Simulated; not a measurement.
A plane-wave DFT run (scalar-relativistic PAW potentials unless the input names others): input and command.

```yaml
crystal:
  lattice:
    - [3.899807543, 0.0, 0.0]
    - [0.0, 3.899807543, 0.0]
    - [0.0, 0.0, 3.899807543]
  atom:
    - { symbol: Ca, position: [0.0, 0.0, 0.0] }
    - { symbol: Tl, position: [0.5, 0.5, 0.5] }
basis:
  ecutwfc: 420
kpoints:
  mp_grid: { grid: [10, 10, 10] }
hamiltonian:
  xc: pbe
scf:
  occupations: { method: gaussian, width: 0.15 }
  max_iter: 50
output:
  forces: true
  eigenvalues: true
  stress: true
```

```bash
dft run input.yaml --threads 2 --pin off --max-ram 5120MiB --backend cpu --events-out ev --progress --plain --runs-dir out
```

Problem. What is wrong with this input?

Solution. The program refuses it, because of a misspelt key (the key crystal.atoms typed as atom). With the key spelt rightly it is accepted.

Abridged log:
```
Error: YAML parse error: error: line 6 column 3: unknown field `atom`, expected one of checkpoint, saddle_side, structure_sha256, lattice, periodic, space_group, setting, atoms, reduce_to_primitive, conventional_axes, supercell, defects, symmetry, host
 --> <input>:6:3
  |
4 |     - [0.0, 3.899807543, 0.0]
5 |     - [0.0, 0.0, 3.899807543]
6 |   atom:
  |   ^ unknown field `atom`, expected one of checkpoint, saddle_side, structure_sha256, lattice, periodic, space_group, setting, atoms, reduce_to_primitive, conventional_axes, supercell, defects, symmetry, host
7 |     - { symbol: Ca, position: [0.0, 0.0, 0.0] }
8 |     - { symbol: Tl, position: [0.5, 0.5, 0.5] }
  |
```